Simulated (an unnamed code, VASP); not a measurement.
## Cross-check of TePb between VASP and the unnamed code

One calculation is typed for both programs; each brings its own data sets. How far apart do they land? The cell is taken from a series of runs on this material, whose earlier steps may have relaxed, scaled, displaced or heated it; both programs get it as it stands.

Main program and level: unnamed code; plane waves, with VASP 6.6.1 beside it; LDA.

**1. The structure**

The structure is cubic, space group Fm-3m (No. 225). The conventional cell has a = 6.381 Å, b = 6.381 Å, c = 6.381 Å, α = 90.00°, β = 90.00°, γ = 90.00°. Nearest to Te lie 6 Pb at 3.19 Å. Pb has 6 Te at 3.19 Å nearest. Farther neighbours and most contacts between anions are not listed.

**2. VASP: elastic constants, LDA**

Elastic constants are differences of stresses under small strains, so they test the stress and the mesh.

Lines of VASP's logs that name or quote its potential files are left out.

The input, INCAR:

```
SYSTEM = TePb
PREC = Accurate
ENCUT = 500
EDIFF = 1E-08
NELM = 120
ISMEAR = 0
SIGMA = 0.02
LREAL = .FALSE.
ALGO = Normal
GGA = PW92
NBANDS = 16
LORBIT = 11
LWAVE = .FALSE.
LCHARG = .FALSE.
ISIF = 3
IBRION = 6
NFREE = 2
POTIM = 0.015
NSW = 1
LASPH = .TRUE.
GGA_COMPAT = .FALSE.
EFERMI = MIDGAP
KPAR = 2
```

The input, POSCAR:

```
TePb
1.0
    0.0000000000      3.1905554970      3.1905554970
    3.1905554970      0.0000000000      3.1905554970
    3.1905554970      3.1905554970      0.0000000000
Te Pb
1 1
Direct
    0.5000000000      0.5000000000      0.5000000000
    0.0000000000      0.0000000000      0.0000000000
```

The input, KPOINTS:

```
Automatic mesh
0
Gamma
6 6 6
0 0 0
```

The projector-augmented-wave data sets are Te and Pb_d (LDA family, release 64).

Launch:

```sh
mpirun -np 2 vasp_std
```

Numbers of over 12 decimals in the logs are rounded to 6 here.

What it wrote:

```text
[banner, memory and clock lines left out]
running    2 mpi-ranks, on    1 nodes
 distrk:  each k-point on    1 cores,    2 groups
 distr:  one band on    1 cores,    1 groups

 POSCAR found type information on POSCAR TePb
 POSCAR found :  2 types and       2 ions
|                                                                             |
|               ----> ADVICE to this user running VASP <----                  |
|                                                                             |
|     You enforced a specific xc type in the INCAR file but a different       |
|     [... a line on the potential file left out ...]
|     I HOPE YOU KNOW WHAT YOU ARE DOING!                                     |
|                                                                             |

 LDA part: xc-table for (Slater(with rela. corr.)+PW92), standard interpolation
 POSCAR, INCAR and KPOINTS ok, starting setup
 FFT: planning ... GRIDC
 FFT: planning ... GRID_SOFT
 FFT: planning ... GRID
 WAVECAR not read
 entering main loop
       N       E                     dE             d eps       ncg     rms          rms(c)
DAV:   1     0.153070784061E+03    0.15307E+03   -0.91825E+03   512   0.120E+03
DAV:   2     0.144559122800E+01   -0.15163E+03   -0.14788E+03   528   0.312E+02
DAV:   3    -0.863383847576E+01   -0.10079E+02   -0.10051E+02   704   0.872E+01
DAV:   4    -0.887498748118E+01   -0.24115E+00   -0.24111E+00   640   0.158E+01
DAV:   5    -0.888388148294E+01   -0.88940E-02   -0.88939E-02   768   0.253E+00    0.371E+00
DAV:   6    -0.877601880558E+01    0.10786E+00   -0.23881E-01   760   0.374E+00    0.234E+00
DAV:   7    -0.876829674975E+01    0.77221E-02   -0.65937E-02   656   0.136E+00    0.909E-01
DAV:   8    -0.876766054195E+01    0.63621E-03   -0.73565E-03   680   0.857E-01    0.121E-01
DAV:   9    -0.876761729873E+01    0.43243E-04   -0.83377E-04   768   0.282E-01    0.322E-02
DAV:  10    -0.876760919397E+01    0.81048E-05   -0.61740E-05   696   0.650E-02    0.233E-02
DAV:  11    -0.876760976329E+01   -0.56932E-06   -0.14295E-05   672   0.245E-02    0.102E-02
DAV:  12    -0.876760983008E+01   -0.66798E-07   -0.86569E-07   672   0.946E-03    0.747E-03
DAV:  13    -0.876760980525E+01    0.24834E-07   -0.30429E-08   632   0.151E-03    0.363E-03
DAV:  14    -0.876760978506E+01    0.20184E-07   -0.92434E-08   712   0.290E-03    0.271E-04
DAV:  15    -0.876760978593E+01   -0.86766E-09   -0.66849E-09   432   0.439E-04
   1 F= -.87676098E+01 E0= -.87676098E+01  d E =-.381357E-87
[... from here on, the cycles between the ionic steps are left out ...]
   2 F= -.87622568E+01 E0= -.87622568E+01  d E =-.127225E-93
   3 F= -.87603776E+01 E0= -.87603776E+01  d E =-.505935E-73
   9 F= -.87669076E+01 E0= -.87669076E+01  d E =-.318460E-65
  10 F= -.87669076E+01 E0= -.87669076E+01  d E =-.318075E-65
  11 F= -.87669076E+01 E0= -.87669076E+01  d E =-.318022E-65
  12 F= -.87669076E+01 E0= -.87669076E+01  d E =-.318821E-65
  13 F= -.87669076E+01 E0= -.87669076E+01  d E =-.318577E-65
  14 F= -.87675687E+01 E0= -.87675687E+01  d E =-.112927E-87
  15 F= -.87675687E+01 E0= -.87675687E+01  d E =-.112118E-87
  16 F= -.87675688E+01 E0= -.87675688E+01  d E =-.112930E-87
 Finite differences progress:
  Degree of freedom:   8/  8
  Displacement:        1/  2
  Total:              15/ 16
 bond charge predicted
       N       E                     dE             d eps       ncg     rms          rms(c)
DAV:   1    -0.875471014302E+01    0.12859E-01   -0.52816E+00  1256   0.127E+01    0.193E-01
DAV:   2    -0.876762456869E+01   -0.12914E-01   -0.13322E-01  1432   0.313E+00    0.815E-02
DAV:   3    -0.876760015227E+01    0.24416E-04   -0.88502E-04  1392   0.285E-01    0.525E-02
DAV:   4    -0.876756772323E+01    0.32429E-04   -0.19304E-04  1328   0.207E-01    0.157E-02
DAV:   5    -0.876756901470E+01   -0.12915E-05   -0.12641E-05  1416   0.357E-02    0.617E-03
DAV:   6    -0.876756878938E+01    0.22532E-06   -0.80372E-07  1304   0.133E-02    0.218E-03
DAV:   7    -0.876756876114E+01    0.28243E-07   -0.13315E-07  1344   0.504E-03    0.522E-04
DAV:   8    -0.876756875899E+01    0.21491E-08   -0.97572E-09   816   0.157E-03
  17 F= -.87675688E+01 E0= -.87675688E+01  d E =-.112730E-87
 Finite differences progress:
  Degree of freedom:   8/  8
  Displacement:        2/  2
  Total:              16/ 16
```

From OUTCAR (step 2):

```text
ion  position               nearest neighbor table
   1  0.500  0.500  0.500-   2 3.19   2 3.19   2 3.19   2 3.19   2 3.19   2 3.19
   2  0.000  0.000  0.000-   1 3.19   1 3.19   1 3.19   1 3.19   1 3.19   1 3.19

  LATTYP: Found a face centered cubic cell.
 ALAT       =     6.3811109940

 Subroutine GETGRP returns: Found 48 space group operations
 (whereof 48 operations were pure point group operations)

The static configuration has the point symmetry O_h .

 Found     16 irreducible k-points:

   k-points           NKPTS =     16   k-points in BZ     NKDIM =     16   number of bands    NBANDS=     16

   dimension x,y,z NGX =    36 NGY =   36 NGZ =   36
   dimension x,y,z NGXF=    72 NGYF=   72 NGZF=   72

   ENCUT  =  500.0 eV  36.75 Ry    6.06 a.u.   8.23  8.23  8.23*2*pi/ulx,y,z

   NELECT =      20.0000    total number of electrons

 k-points in reciprocal lattice and weights: Automatic mesh
   0.00000000  0.00000000  0.00000000       0.005
   0.16666667  0.00000000  0.00000000       0.037
   0.33333333  0.00000000  0.00000000       0.037
   0.50000000  0.00000000  0.00000000       0.019
   0.16666667  0.16666667  0.00000000       0.028
   0.33333333  0.16666667  0.00000000       0.111
   0.50000000  0.16666667  0.00000000       0.111
  -0.33333333  0.16666667  0.00000000       0.111
  -0.16666667  0.16666667  0.00000000       0.056
[...]
-0.33333333  0.33333333  0.16666667       0.111
  -0.33333333  0.50000000  0.16666667       0.056

 average (electrostatic) potential at core
       1 -88.7972       2 -91.3136

 E-fermi :   6.2074

 k-point     1 :       0.0000    0.0000    0.0000
  band No.  band energies     occupation
    ...
      6      -6.4550      2.00000
      7       0.3406      2.00000
      8       4.4310      2.00000
      9       4.4316      2.00000
     10       4.4316      2.00000
     11       9.9499      0.00000
     12       9.9499      0.00000
     13       9.9517      0.00000
     14      11.6191      0.00000
     15      11.6203      0.00000
    ...

 k-point     2 :       0.1667    0.0000    0.0000
  band No.  band energies     occupation
    ...
      6      -6.2057      2.00000
      7      -0.4697      2.00000
      8       4.5085      2.00000
      9       4.5089      2.00000
     10       4.8784      2.00000
     11       8.7373      0.00000
     12       8.9809      0.00000
     13       8.9823      0.00000
     14      11.4377      0.00000
     15      12.1385      0.00000
    ...

 k-point     3 :       0.3333    0.0000    0.0000
  band No.  band energies     occupation
    ...
      6      -5.5199      2.00000
      7      -1.9849      2.00000
      8       4.7411      2.00000
      9       4.7418      2.00000
     10       5.5011      2.00000
     11       7.2657      0.00000
     12       7.6431      0.00000
     13       7.6442      0.00000
     14      12.4226      0.00000
     15      13.5231      0.00000
    ...

  Total        0.0393598      0.0352712      0.0352712     -0.0000000      0.0000000      0.0000000
  in kB        0.9708099      0.8699641      0.8699641     -0.0000000      0.0000000      0.0000000
  external PRESSURE =       0.9035794 kB  Pullay stress =       0.0000000 kB

  energy-cutoff  :      500.00
  volume of cell :       64.96
      direct lattice vectors                 reciprocal lattice vectors
     0.000000000  3.190555497  3.190555497    -0.156712522  0.156712522  0.156712522
     3.190555497  0.000000000  3.190555497     0.156712522 -0.156712522  0.156712522
     3.190555497  3.190555497  0.000000000     0.156712522  0.156712522 -0.156712522

 POSITION                                       TOTAL-FORCE (eV/Angst)
 -----------------------------------------------------------------------------------
      3.19056      3.19056      3.19056        -0.005545      0.000000      0.000000
     -0.01500      0.00000      0.00000         0.005545      0.000000      0.000000
 -----------------------------------------------------------------------------------
    total drift:                                0.000053     -0.000000      0.000000

  FREE ENERGIE OF THE ION-ELECTRON SYSTEM (eV)
  ---------------------------------------------------
  free  energy   TOTEN  =        -8.7675687590 eV

  energy  without entropy=       -8.7675687590  energy(sigma->0) =       -8.76756876

  SYMMETRIZED ELASTIC MODULI (kBar)
 Direction    XX          YY          ZZ          XY          YZ          ZX
 --------------------------------------------------------------------------------
 XX        1381.6723     52.6652     52.6652     -0.0000      0.0000      0.0000
 YY          52.6652   1381.6723     52.6652      0.0000      0.0000      0.0000
 ZZ          52.6652     52.6652   1381.6723      0.0000      0.0000     -0.0000
 XY          -0.0000      0.0000      0.0000    155.5168      0.0000      0.0000
 YZ           0.0000      0.0000      0.0000      0.0000    155.5168      0.0000
 ZX           0.0000      0.0000     -0.0000      0.0000      0.0000    155.5168
 --------------------------------------------------------------------------------

 Eigenvectors and eigenvalues of the dynamical matrix
 ----------------------------------------------------

   1 f  =    1.070026 THz     6.723171 2PiTHz   35.692222 cm-1     4.425269 meV
             X         Y         Z           dx          dy          dz
      3.190555  3.190555  3.190555    -0.786434    0.000000    0.000000
      0.000000  0.000000  0.000000     0.617674    0.000000    0.000000

   2 f  =    1.070026 THz     6.723171 2PiTHz   35.692222 cm-1     4.425269 meV
             X         Y         Z           dx          dy          dz
      3.190555  3.190555  3.190555     0.000000   -0.786434    0.000000
      0.000000  0.000000  0.000000     0.000000    0.617674    0.000000

   3 f  =    1.070026 THz     6.723171 2PiTHz   35.692222 cm-1     4.425269 meV
             X         Y         Z           dx          dy          dz
      3.190555  3.190555  3.190555     0.000000    0.000000    0.786434
      0.000000  0.000000  0.000000     0.000000    0.000000   -0.617674

   4 f/i=    0.000439 THz     0.002756 2PiTHz    0.014630 cm-1     0.001814 meV
             X         Y         Z           dx          dy          dz
      3.190555  3.190555  3.190555     0.000000    0.617674    0.000000
      0.000000  0.000000  0.000000     0.000000    0.786434    0.000000

   5 f/i=    0.000439 THz     0.002756 2PiTHz    0.014630 cm-1     0.001814 meV
             X         Y         Z           dx          dy          dz
      3.190555  3.190555  3.190555    -0.617674    0.000000    0.000000
      0.000000  0.000000  0.000000    -0.786434    0.000000    0.000000

   6 f/i=    0.000439 THz     0.002756 2PiTHz    0.014630 cm-1     0.001814 meV
             X         Y         Z           dx          dy          dz
      3.190555  3.190555  3.190555     0.000000    0.000000   -0.617674
      0.000000  0.000000  0.000000     0.000000    0.000000   -0.786434

 ELASTIC MODULI CONTR FROM IONIC RELAXATION (kBar)
 Direction    XX          YY          ZZ          XY          YZ          ZX
 --------------------------------------------------------------------------------
 XX           0.0000      0.0000      0.0000      0.0000      0.0000      0.0000
 YY           0.0000      0.0000      0.0000      0.0000      0.0000      0.0000
 ZZ           0.0000      0.0000      0.0000      0.0000      0.0000      0.0000
 XY           0.0000      0.0000      0.0000      0.0000      0.0000      0.0000
 YZ           0.0000      0.0000      0.0000      0.0000      0.0000      0.0000
 ZX           0.0000      0.0000      0.0000      0.0000      0.0000      0.0000
 --------------------------------------------------------------------------------

 TOTAL ELASTIC MODULI (kBar)
 Direction    XX          YY          ZZ          XY          YZ          ZX
 --------------------------------------------------------------------------------
 XX        1381.6723     52.6652     52.6652     -0.0000      0.0000      0.0000
 YY          52.6652   1381.6723     52.6652      0.0000      0.0000      0.0000
 ZZ          52.6652     52.6652   1381.6723      0.0000      0.0000     -0.0000
 XY          -0.0000      0.0000      0.0000    155.5168      0.0000      0.0000
 YZ           0.0000      0.0000      0.0000      0.0000    155.5168      0.0000
 ZX           0.0000      0.0000     -0.0000      0.0000      0.0000    155.5168
 --------------------------------------------------------------------------------

 total charge
# of ion       s       p       d       tot
------------------------------------------
    1        1.384   2.005   0.022   3.411
    2        1.455   0.619   9.831  11.906
--------------------------------------------------
tot          2.840   2.624   9.853  15.317

[... 3 further parts left out ...]
```

CONTCAR:

```
TePb
   1.00000000000000
     0.0000000000000000    3.1905554970000001    3.1905554970000001
     3.1905554970000001    0.0000000000000000    3.1905554970000001
     3.1905554970000001    3.1905554970000001    0.0000000000000000
  Te              Pb
     1     1
Direct
     0.5000000000000000    0.5000000000000000    0.5000000000000000
     0.0023506878369776   -0.0023506878369776   -0.0023506878369776
```

The last energy, forces, stress and levels in OUTCAR belong to the last displaced cell, not to the cell of POSCAR.

Levels, forces or a CONTCAR printed for this step are those of its last displaced cell, not of the structure at rest.

[end of part 1 of 2]

[Lines on the potential files, build, host, timing and source positions are cut from VASP's logs without a mark.]

[Logs are printed without paths, hosts, clocks, repeated set-up lines and the standing remarks that a program may print on its own settings, such as how far it seeks lower states.]

[Hosts, paths, dates, database ids (printed as entryN), source tags and the programs' standing remarks are cut or masked in the printed files.]

[VASP runs that did not converge can be left out without a line of their own.]
